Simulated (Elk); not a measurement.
Eigenvalues along a path: LuTe

```
Lu Te
1.0
     0.00000    2.98050    2.98050
     2.98050    0.00000    2.98050
     2.98050    2.98050    0.00000
Lu Te
1 1
Direct
  0.00000 0.00000 0.00000
  0.50000 0.50000 0.50000
```

The cell is entry 1538178 of the Crystallography Open Database, unrelaxed.

Level of theory: DFT with LDA, with spin–orbit coupling, in Elk 11.2.3 (with local patches); a Γ-centred 9×9×9 k mesh, Fermi–Dirac smearing of 0.054 eV, R·Kmax = 7.5, lmax = 8, sphere radii Lu 2.77, Te 2.57 bohr, no spin polarisation. all-electron APW+lo with Dirac cores.

Elk adds spin–orbit coupling in a second variation, which leaves splittings of heavy p states low (gaps of thallium halides came out 0.2 eV above those of Dirac's equation). Elk's basis wasn't converged run by run.

Path points, in fractions of the reciprocal vectors: Γ (0.000, 0.000, 0.000), X (0.500, 0.000, 0.500), U (0.625, 0.250, 0.625), K (0.375, 0.375, 0.750), L (0.500, 0.500, 0.500), W (0.500, 0.250, 0.750). The distance column jumps between branches of the path. Levels in eV from the Fermi level; bands 19 to 54, counted from the lowest band of the run. The gap is zero.

```
# k(1/Å) point b19 b20 b21 b22 b23 b24 b25 b26 b27 b28 b29 b30 b31 b32 b33 b34 b35 b36 b37 b38 b39 b40 b41 b42 b43 b44 b45 b46 b47 b48 b49 b50 b51 b52 b53 b54
0.000 Γ -13.90 -13.90 -7.24 -7.24 -7.24 -7.24 -7.21 -7.21 -5.81 -5.81 -5.71 -5.71 -5.71 -5.71 -5.69 -5.69 -2.81 -2.81 -1.78 -1.78 -1.78 -1.78 -0.34 -0.34 -0.34 -0.34 -0.16 -0.16 0.47 0.47 0.47 0.47 0.99 0.99 5.59 5.59
0.100 - -13.86 -13.86 -7.24 -7.24 -7.24 -7.24 -7.21 -7.21 -5.81 -5.81 -5.71 -5.71 -5.71 -5.71 -5.69 -5.69 -2.97 -2.97 -2.11 -2.11 -1.90 -1.90 -0.36 -0.36 -0.17 -0.17 -0.02 -0.02 0.49 0.49 0.66 0.66 1.34 1.34 5.71 5.71
0.201 - -13.77 -13.77 -7.24 -7.24 -7.24 -7.24 -7.21 -7.21 -5.81 -5.81 -5.72 -5.72 -5.71 -5.71 -5.69 -5.69 -3.46 -3.46 -2.60 -2.60 -2.15 -2.15 -0.51 -0.51 0.21 0.21 0.38 0.38 0.56 0.56 0.81 0.81 2.36 2.36 6.05 6.05
0.301 - -13.63 -13.63 -7.24 -7.24 -7.24 -7.24 -7.21 -7.21 -5.81 -5.81 -5.72 -5.72 -5.71 -5.71 -5.69 -5.69 -4.12 -4.12 -2.95 -2.95 -2.42 -2.42 -0.74 -0.74 0.61 0.61 0.69 0.69 0.96 0.96 0.98 0.98 3.65 3.65 6.57 6.57
0.402 - -13.46 -13.46 -7.24 -7.24 -7.23 -7.23 -7.21 -7.21 -5.82 -5.82 -5.73 -5.73 -5.70 -5.70 -5.69 -5.69 -4.73 -4.73 -3.21 -3.21 -2.65 -2.65 -1.01 -1.01 0.74 0.74 1.05 1.05 1.33 1.33 1.54 1.54 5.01 5.01 6.57 6.57
0.502 - -13.28 -13.28 -7.24 -7.24 -7.23 -7.23 -7.21 -7.21 -5.82 -5.82 -5.74 -5.74 -5.70 -5.70 -5.69 -5.69 -5.19 -5.19 -3.42 -3.42 -2.84 -2.84 -1.28 -1.28 0.88 0.88 1.23 1.23 1.85 1.85 2.10 2.10 5.37 5.37 6.52 6.52
0.602 - -13.11 -13.11 -7.24 -7.24 -7.22 -7.22 -7.21 -7.21 -5.84 -5.84 -5.75 -5.75 -5.70 -5.70 -5.69 -5.69 -5.49 -5.49 -3.57 -3.57 -2.97 -2.97 -1.52 -1.52 1.03 1.03 1.31 1.31 2.30 2.30 2.56 2.56 4.51 4.51 7.63 7.63
0.703 - -12.97 -12.97 -7.24 -7.24 -7.22 -7.22 -7.21 -7.21 -5.85 -5.85 -5.76 -5.76 -5.70 -5.70 -5.68 -5.68 -5.62 -5.62 -3.68 -3.68 -3.06 -3.06 -1.73 -1.73 1.18 1.18 1.19 1.19 2.59 2.59 2.86 2.86 3.96 3.96 7.86 7.86
0.803 - -12.87 -12.87 -7.24 -7.24 -7.22 -7.22 -7.21 -7.21 -5.82 -5.82 -5.75 -5.75 -5.70 -5.70 -5.68 -5.68 -5.67 -5.67 -3.76 -3.76 -3.12 -3.12 -1.89 -1.89 0.83 0.83 1.32 1.32 2.73 2.73 3.01 3.01 3.80 3.80 8.32 8.32
0.903 - -12.82 -12.82 -7.24 -7.24 -7.22 -7.22 -7.21 -7.21 -5.79 -5.79 -5.70 -5.70 -5.70 -5.70 -5.69 -5.69 -5.68 -5.68 -3.80 -3.80 -3.15 -3.15 -2.00 -2.00 0.41 0.41 1.42 1.42 2.78 2.78 3.05 3.05 3.85 3.85 8.55 8.55
1.004 - -12.79 -12.79 -7.24 -7.24 -7.22 -7.22 -7.21 -7.21 -5.79 -5.79 -5.70 -5.70 -5.70 -5.70 -5.68 -5.68 -5.62 -5.62 -3.82 -3.82 -3.16 -3.16 -2.06 -2.06 0.14 0.14 1.48 1.48 2.80 2.80 3.05 3.05 3.93 3.93 8.42 8.42
1.054 X -12.79 -12.79 -7.24 -7.24 -7.22 -7.22 -7.21 -7.21 -5.79 -5.79 -5.70 -5.70 -5.70 -5.70 -5.68 -5.68 -5.61 -5.61 -3.82 -3.82 -3.16 -3.16 -2.07 -2.07 0.10 0.10 1.48 1.48 2.80 2.80 3.05 3.05 3.94 3.94 8.39 8.39
1.101 - -12.78 -12.78 -7.24 -7.24 -7.22 -7.22 -7.21 -7.21 -5.79 -5.79 -5.70 -5.70 -5.70 -5.70 -5.68 -5.68 -5.60 -5.60 -3.86 -3.86 -3.21 -3.21 -2.01 -2.01 0.14 0.14 1.51 1.51 2.80 2.80 3.04 3.04 3.94 3.94 8.36 8.36
1.194 - -12.76 -12.76 -7.24 -7.24 -7.22 -7.22 -7.21 -7.21 -5.79 -5.79 -5.70 -5.70 -5.70 -5.70 -5.69 -5.69 -5.57 -5.57 -4.15 -4.15 -3.45 -3.45 -1.70 -1.70 0.45 0.45 1.70 1.70 2.75 2.75 2.99 2.99 3.94 3.94 8.09 8.09
1.287 - -12.71 -12.71 -7.24 -7.24 -7.22 -7.22 -7.21 -7.21 -5.80 -5.80 -5.70 -5.70 -5.69 -5.69 -5.69 -5.69 -5.51 -5.51 -4.63 -4.63 -3.66 -3.66 -1.33 -1.33 0.95 0.95 2.06 2.06 2.63 2.63 2.90 2.90 3.97 3.97 7.69 7.69
1.380 - -12.65 -12.65 -7.23 -7.23 -7.22 -7.22 -7.21 -7.21 -5.82 -5.82 -5.71 -5.71 -5.69 -5.69 -5.69 -5.69 -5.42 -5.42 -5.12 -5.12 -3.85 -3.85 -0.91 -0.91 1.45 1.45 2.43 2.43 2.54 2.54 2.81 2.81 4.08 4.08 7.28 7.28
1.427 U -12.63 -12.63 -7.23 -7.23 -7.22 -7.22 -7.21 -7.21 -5.85 -5.85 -5.71 -5.71 -5.69 -5.69 -5.69 -5.69 -5.42 -5.42 -5.28 -5.28 -3.94 -3.94 -0.67 -0.67 1.64 1.64 2.33 2.33 2.66 2.66 2.90 2.90 4.18 4.18 7.09 7.09
2.072 K -12.63 -12.63 -7.23 -7.23 -7.22 -7.22 -7.21 -7.21 -5.85 -5.85 -5.71 -5.71 -5.69 -5.69 -5.69 -5.69 -5.42 -5.42 -5.28 -5.28 -3.94 -3.94 -0.67 -0.67 1.64 1.64 2.33 2.33 2.66 2.66 2.90 2.90 4.18 4.18 7.09 7.09
2.174 - -12.58 -12.58 -7.23 -7.23 -7.22 -7.22 -7.21 -7.21 -6.03 -6.03 -5.71 -5.71 -5.70 -5.70 -5.69 -5.69 -5.62 -5.62 -5.16 -5.16 -4.09 -4.09 -0.11 -0.11 1.83 1.83 2.07 2.07 2.52 2.52 3.54 3.54 4.38 4.38 6.73 6.73
2.275 - -12.59 -12.59 -7.23 -7.23 -7.21 -7.21 -7.21 -7.21 -6.26 -6.26 -5.71 -5.71 -5.70 -5.70 -5.69 -5.69 -5.66 -5.66 -4.96 -4.96 -4.19 -4.19 0.52 0.52 1.65 1.65 1.91 1.91 2.29 2.29 4.18 4.18 4.35 4.35 6.58 6.58
2.377 - -12.66 -12.66 -7.23 -7.23 -7.21 -7.21 -7.21 -7.21 -6.34 -6.34 -5.72 -5.72 -5.69 -5.69 -5.69 -5.69 -5.66 -5.66 -4.72 -4.72 -4.19 -4.19 1.11 1.11 1.35 1.35 1.78 1.78 2.06 2.06 3.72 3.72 5.10 5.10 6.59 6.59
2.479 - -12.80 -12.80 -7.23 -7.23 -7.22 -7.22 -7.21 -7.21 -6.25 -6.25 -5.72 -5.72 -5.70 -5.70 -5.68 -5.68 -5.63 -5.63 -4.46 -4.46 -4.09 -4.09 0.98 0.98 1.39 1.39 1.56 1.56 2.09 2.09 3.30 3.30 5.86 5.86 6.15 6.15
2.580 - -12.99 -12.99 -7.24 -7.24 -7.23 -7.23 -7.21 -7.21 -6.04 -6.04 -5.73 -5.73 -5.70 -5.70 -5.68 -5.68 -5.53 -5.53 -4.19 -4.19 -3.87 -3.87 0.67 0.67 1.18 1.18 1.31 1.31 1.88 1.88 3.59 3.59 5.04 5.04 6.61 6.61
2.682 - -13.21 -13.21 -7.24 -7.24 -7.23 -7.23 -7.21 -7.21 -5.89 -5.89 -5.73 -5.73 -5.70 -5.70 -5.68 -5.68 -5.22 -5.22 -3.90 -3.90 -3.54 -3.54 0.39 0.39 0.87 0.87 1.10 1.10 1.38 1.38 3.92 3.92 4.21 4.21 6.41 6.41
2.784 - -13.43 -13.43 -7.24 -7.24 -7.24 -7.24 -7.21 -7.21 -5.83 -5.83 -5.72 -5.72 -5.71 -5.71 -5.69 -5.69 -4.69 -4.69 -3.56 -3.56 -3.15 -3.15 0.16 0.16 0.55 0.55 0.86 0.86 0.94 0.94 3.01 3.01 3.93 3.93 6.61 6.61
2.885 - -13.62 -13.62 -7.24 -7.24 -7.24 -7.24 -7.21 -7.21 -5.82 -5.82 -5.72 -5.72 -5.71 -5.71 -5.69 -5.69 -4.06 -4.06 -3.15 -3.15 -2.73 -2.73 -0.04 -0.04 0.25 0.25 0.47 0.47 0.77 0.77 2.10 2.10 3.05 3.05 6.54 6.54
2.987 - -13.77 -13.77 -7.24 -7.24 -7.24 -7.24 -7.21 -7.21 -5.81 -5.81 -5.71 -5.71 -5.71 -5.71 -5.69 -5.69 -3.43 -3.43 -2.66 -2.66 -2.31 -2.31 -0.18 -0.18 -0.02 -0.02 0.17 0.17 0.64 0.64 1.31 1.31 2.07 2.07 6.06 6.06
3.089 - -13.86 -13.86 -7.24 -7.24 -7.24 -7.24 -7.21 -7.21 -5.81 -5.81 -5.71 -5.71 -5.71 -5.71 -5.69 -5.69 -2.97 -2.97 -2.10 -2.10 -1.95 -1.95 -0.28 -0.28 -0.23 -0.23 -0.06 -0.06 0.54 0.54 0.71 0.71 1.29 1.29 5.71 5.71
3.190 Γ -13.90 -13.90 -7.24 -7.24 -7.24 -7.24 -7.21 -7.21 -5.81 -5.81 -5.71 -5.71 -5.71 -5.71 -5.69 -5.69 -2.81 -2.81 -1.78 -1.78 -1.78 -1.78 -0.34 -0.34 -0.34 -0.34 -0.16 -0.16 0.47 0.47 0.47 0.47 0.99 0.99 5.59 5.59
3.286 - -13.87 -13.87 -7.24 -7.24 -7.24 -7.24 -7.21 -7.21 -5.81 -5.81 -5.71 -5.71 -5.71 -5.71 -5.69 -5.69 -2.95 -2.95 -2.06 -2.06 -1.94 -1.94 -0.27 -0.27 -0.25 -0.25 -0.08 -0.08 0.61 0.61 0.64 0.64 1.24 1.24 5.70 5.70
3.382 - -13.78 -13.78 -7.24 -7.24 -7.24 -7.24 -7.21 -7.21 -5.81 -5.81 -5.71 -5.71 -5.71 -5.71 -5.69 -5.69 -3.36 -3.36 -2.59 -2.59 -2.30 -2.30 -0.16 -0.16 -0.08 -0.08 0.04 0.04 1.00 1.01 1.09 1.09 1.88 1.88 6.01 6.01
3.478 - -13.65 -13.65 -7.24 -7.24 -7.24 -7.24 -7.21 -7.21 -5.81 -5.81 -5.72 -5.72 -5.71 -5.71 -5.69 -5.69 -3.96 -3.96 -3.07 -3.07 -2.71 -2.71 -0.06 -0.06 0.13 0.13 0.19 0.19 1.56 1.56 1.71 1.71 2.69 2.69 6.41 6.41
3.575 - -13.46 -13.46 -7.24 -7.24 -7.23 -7.23 -7.21 -7.21 -5.83 -5.83 -5.72 -5.72 -5.71 -5.71 -5.69 -5.69 -4.62 -4.62 -3.47 -3.47 -3.09 -3.09 0.04 0.04 0.39 0.39 0.42 0.42 2.20 2.20 2.41 2.41 3.50 3.50 6.41 6.41
3.671 - -13.25 -13.25 -7.24 -7.24 -7.23 -7.23 -7.21 -7.21 -5.90 -5.90 -5.72 -5.72 -5.71 -5.71 -5.68 -5.68 -5.21 -5.21 -3.80 -3.80 -3.43 -3.43 0.17 0.17 0.71 0.71 0.72 0.72 2.88 2.88 3.14 3.14 4.03 4.03 6.10 6.10
3.767 - -13.03 -13.03 -7.24 -7.24 -7.23 -7.23 -7.21 -7.21 -6.15 -6.15 -5.72 -5.72 -5.70 -5.70 -5.68 -5.68 -5.56 -5.56 -4.08 -4.08 -3.71 -3.71 0.37 0.37 1.06 1.06 1.06 1.06 3.47 3.47 3.85 3.85 3.94 3.94 6.36 6.36
3.863 - -12.81 -12.81 -7.24 -7.24 -7.22 -7.22 -7.21 -7.21 -6.56 -6.56 -5.71 -5.71 -5.70 -5.70 -5.68 -5.68 -5.65 -5.65 -4.30 -4.30 -3.93 -3.93 0.64 0.64 1.43 1.43 1.43 1.43 3.22 3.22 4.17 4.17 4.44 4.44 6.17 6.17
3.959 - -12.64 -12.64 -7.23 -7.23 -7.22 -7.22 -7.21 -7.21 -6.90 -6.90 -5.70 -5.70 -5.70 -5.70 -5.68 -5.68 -5.67 -5.67 -4.44 -4.44 -4.08 -4.08 1.00 1.00 1.77 1.77 1.78 1.78 2.61 2.61 4.40 4.40 4.76 4.76 5.97 5.97
4.055 - -12.54 -12.54 -7.22 -7.22 -7.22 -7.22 -7.21 -7.21 -7.10 -7.10 -5.70 -5.70 -5.70 -5.70 -5.69 -5.69 -5.68 -5.68 -4.52 -4.52 -4.15 -4.15 1.41 1.41 1.91 1.91 1.99 1.99 2.15 2.15 4.35 4.35 4.76 4.76 6.02 6.02
4.103 L -12.53 -12.53 -7.22 -7.22 -7.21 -7.21 -7.21 -7.21 -7.14 -7.14 -5.70 -5.70 -5.69 -5.69 -5.69 -5.69 -5.68 -5.68 -4.53 -4.53 -4.16 -4.16 1.56 1.56 1.79 1.79 2.02 2.02 2.13 2.13 4.34 4.34 4.75 4.75 6.04 6.04
4.153 - -12.53 -12.53 -7.22 -7.22 -7.21 -7.21 -7.21 -7.21 -7.12 -7.12 -5.70 -5.70 -5.69 -5.69 -5.69 -5.69 -5.68 -5.68 -4.53 -4.53 -4.16 -4.16 1.52 1.52 1.79 1.79 2.04 2.04 2.15 2.15 4.32 4.32 4.72 4.72 6.08 6.08
4.252 - -12.54 -12.54 -7.22 -7.22 -7.21 -7.21 -7.21 -7.21 -7.03 -7.03 -5.70 -5.70 -5.69 -5.69 -5.69 -5.69 -5.68 -5.68 -4.56 -4.56 -4.18 -4.18 1.36 1.36 1.62 1.62 2.08 2.08 2.43 2.43 4.20 4.20 4.53 4.53 6.30 6.30
4.351 - -12.55 -12.55 -7.22 -7.22 -7.21 -7.21 -7.21 -7.21 -6.85 -6.85 -5.70 -5.70 -5.70 -5.70 -5.69 -5.69 -5.68 -5.68 -4.63 -4.63 -4.20 -4.20 1.20 1.20 1.29 1.29 2.14 2.14 2.86 2.86 3.92 3.92 4.29 4.29 6.58 6.58
4.451 - -12.56 -12.56 -7.22 -7.22 -7.21 -7.21 -7.21 -7.21 -6.59 -6.59 -5.70 -5.70 -5.69 -5.69 -5.69 -5.69 -5.68 -5.68 -4.73 -4.73 -4.22 -4.22 0.89 0.89 1.12 1.12 2.21 2.21 3.19 3.19 3.50 3.50 4.26 4.26 6.68 6.68
4.550 - -12.57 -12.57 -7.23 -7.23 -7.22 -7.22 -7.21 -7.21 -6.28 -6.28 -5.71 -5.71 -5.69 -5.69 -5.69 -5.69 -5.67 -5.67 -4.85 -4.85 -4.28 -4.28 0.62 0.62 1.03 1.03 2.16 2.16 2.97 2.97 3.36 3.36 4.64 4.64 6.62 6.62
4.650 - -12.59 -12.59 -7.23 -7.23 -7.22 -7.22 -7.21 -7.21 -5.98 -5.98 -5.71 -5.71 -5.69 -5.69 -5.69 -5.69 -5.61 -5.61 -4.95 -4.95 -4.41 -4.41 0.50 0.50 0.98 0.98 1.81 1.81 2.83 2.83 3.27 3.27 5.23 5.23 6.57 6.57
4.749 - -12.59 -12.59 -7.23 -7.23 -7.22 -7.22 -7.21 -7.21 -5.83 -5.83 -5.71 -5.71 -5.69 -5.69 -5.69 -5.69 -5.41 -5.41 -5.00 -5.00 -4.63 -4.63 0.57 0.57 0.95 0.95 1.34 1.34 2.83 2.83 3.22 3.22 5.78 5.78 6.54 6.54
4.848 W -12.60 -12.60 -7.23 -7.23 -7.22 -7.22 -7.21 -7.21 -5.81 -5.81 -5.71 -5.71 -5.69 -5.69 -5.69 -5.69 -5.24 -5.24 -4.98 -4.98 -4.82 -4.82 0.71 0.71 0.98 0.98 1.01 1.01 2.82 2.82 3.20 3.20 6.04 6.04 6.51 6.51
4.944 - -12.61 -12.61 -7.23 -7.23 -7.22 -7.22 -7.21 -7.21 -5.81 -5.81 -5.71 -5.71 -5.69 -5.69 -5.69 -5.69 -5.28 -5.28 -4.97 -4.97 -4.66 -4.66 0.23 0.23 0.83 0.83 1.58 1.58 2.81 2.81 3.17 3.17 5.18 5.18 7.31 7.31
5.040 - -12.66 -12.66 -7.23 -7.23 -7.22 -7.22 -7.21 -7.21 -5.80 -5.80 -5.71 -5.71 -5.69 -5.69 -5.69 -5.69 -5.40 -5.40 -4.77 -4.77 -4.35 -4.35 -0.43 -0.43 0.77 0.77 2.12 2.12 2.69 2.69 3.04 3.04 4.38 4.38 7.49 7.49
5.136 - -12.71 -12.71 -7.24 -7.24 -7.22 -7.22 -7.21 -7.21 -5.79 -5.79 -5.70 -5.70 -5.70 -5.70 -5.69 -5.69 -5.50 -5.50 -4.45 -4.45 -3.97 -3.97 -1.07 -1.07 0.64 0.64 2.24 2.24 2.51 2.51 2.98 2.98 4.03 4.03 7.73 7.73
5.232 - -12.76 -12.76 -7.24 -7.24 -7.22 -7.22 -7.21 -7.21 -5.79 -5.79 -5.70 -5.70 -5.70 -5.70 -5.69 -5.69 -5.57 -5.57 -4.10 -4.10 -3.55 -3.55 -1.62 -1.62 0.40 0.40 1.75 1.75 2.72 2.72 3.00 3.00 3.95 3.95 8.08 8.08
5.327 - -12.78 -12.78 -7.24 -7.24 -7.22 -7.22 -7.21 -7.21 -5.79 -5.79 -5.70 -5.70 -5.70 -5.70 -5.68 -5.68 -5.60 -5.60 -3.86 -3.86 -3.21 -3.21 -2.01 -2.01 0.15 0.15 1.51 1.51 2.80 2.80 3.04 3.04 3.94 3.94 8.35 8.35
5.375 X -12.79 -12.79 -7.24 -7.24 -7.22 -7.22 -7.21 -7.21 -5.79 -5.79 -5.70 -5.70 -5.70 -5.70 -5.68 -5.68 -5.61 -5.61 -3.82 -3.82 -3.16 -3.16 -2.07 -2.07 0.10 0.10 1.48 1.48 2.80 2.80 3.05 3.05 3.94 3.94 8.39 8.39
```

Run time: the Elk run behind this (2 atoms in its input) needed 3.3 min of wall time on one thread of Intel Xeon Platinum 8488C (Sapphire Rapids). Launch command: `OMP_NUM_THREADS=1 elk`. The host was shared, so the time is rough.
